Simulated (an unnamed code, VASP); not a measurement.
# Sb in VASP and in the unnamed code

The input run.py:

```python
from ase import Atoms
from ase.calculators.vasp import Vasp
from ase.dft.bandgap import bandgap

atoms = Atoms(
    ['Sb'],
    cell=[[3.16, 0.0, 0.0], [0.0, 3.16, 0.0], [0.0, 0.0, 3.16]],
    scaled_positions=[[0.0, 0.0, 0.0]],
    pbc=True,
)
atoms.set_initial_magnetic_moments([0.5])
calc = Vasp(
    directory='calc',
    pp='PBE',
    setups='recommended',
    prec='Accurate',
    encut=520,
    ediff=1e-07,
    ismear=0,
    sigma=0.01,
    lreal=False,
    lasph=True,
    nelm=60,
    algo='Normal',
    isif=2,
    lwave=False,
    lcharg=False,
    ispin=2,
    lorbit=11,
    metagga='R2SCAN',
    lhfcalc=True,
    aexx=0.25,
    lmixtau=True,
    precfock='Fast',
    ivdw=13,
    vdw_s6=1.0,
    vdw_s8=0.8992,
    vdw_a1=0.4778,
    vdw_a2=5.8779,
    kpts=[4, 4, 4],
    gamma=True,
    nbands=12,
)
atoms.calc = calc

print('energy (eV):', atoms.get_potential_energy())
print('free energy (eV):', atoms.get_potential_energy(force_consistent=True))
print('forces (eV/A):')
print(atoms.get_forces())
print('stress (eV/A^3, Voigt):', atoms.get_stress())
print('Fermi level (eV):', calc.get_fermi_level())
print('moment (muB):', atoms.get_magnetic_moment())
print('site moments (muB):', atoms.get_magnetic_moments())
gap, top, bottom = bandgap(calc)
print('band gap (eV):', gap, 'from (spin, k, band)', top, 'to', bottom)
```

input.yaml

```yaml
crystal:
  lattice:
    - [3.16, 0.0, 0.0]
    - [0.0, 3.16, 0.0]
    - [0.0, 0.0, 3.16]
  atoms:
    - { symbol: Sb, position: [0.0, 0.0, 0.0], spin: 0.5 }
hamiltonian:
  xc: r2scan0
  pseudopotentials: { kind: paw }
  dispersion: d4
magnetization:
  spin_polarized: true
kpoints:
  mp_grid: { grid: [4, 4, 4] }
scf:
  occupations: { method: gaussian, width: 0.01 }
output:
  forces: true
  stress: true
  eigenvalues: true
  write_density: true
  write_potential: true
  elf: true
  volumetric_format: npy
```

This isn't the form of Sb at room conditions, which is rhombohedral.

Alike in both runs: task single point; functional r2SCAN0; dispersion D4; k mesh 4 × 4 × 4; occupations gaussian, width 0.01 eV; collinear spin, ferromagnetic start.

|  | VASP | unnamed code |
| --- | --- | --- |
| version | VASP 6.6.1 | unnamed code |
| potentials or method | VASP PAW PBE potentials, release 64 (Sb) | unnamed-code PAW |
| plane-wave cutoff (eV) | 520 | 500 |
| valence electrons in the cell | 5 | 15 |

|  | VASP | unnamed code | unnamed code less VASP |
| --- | --- | --- | --- |
| gap on the k mesh at the Fermi level (eV) | none | none | - |
| pressure (GPa) | -7.8 | -7.1 | +0.64 |
| net moment per atom (μB) | 0.06 | 0.06 | 0.000 |
| size of the moment on the site where the two differ most (μB) | 0.03 | 0.04 | +0.009 |
| dispersion energy (meV/atom) | -209.4 | -209.6 | -0.22 |

Site moments also hang on the region over which each program counts them. A gap of «none» marks a metal or a gap that the smearing closes. The functional is the same, so the differences come from potentials, cutoffs and numerics. The two sets of potentials don't hold the same shells in valence.

Caveats: the k mesh is coarse (spacing up to 0.50 Å⁻¹), so the values aren't converged, least of all with exact exchange; pairwise dispersion overbinds metals, which lowers pressure and volume; the PAW data sets were made with another functional, which shifts forces and pressure a little (VASP); the PAW data sets come from PBE, with cores solved anew for the run's functional, which leaves a small shift of forces and pressure (unnamed code); the thresholds are loose for stress (unnamed code). Spin-orbit coupling is left out, which matters for the levels of Sb.

Run times:

|  | VASP | unnamed code |
| --- | --- | --- |
| wall time | not given | 35 s |
| run on | 1 core | 2 threads |
| processor | AMD EPYC 7R43 (Zen 3) | Intel Xeon at 2.5 GHz (Skylake/Cascade Lake) |
| launch command | `python run.py` | `dft run input.yaml --threads 2 --pin off --max-ram 5632MiB --backend cpu --events-out ev --progress --plain --runs-dir out` |

Each time is that of a single run on a shared host, so it is rough. A run may also have computed things that aren't shown. The unnamed code was a development build.
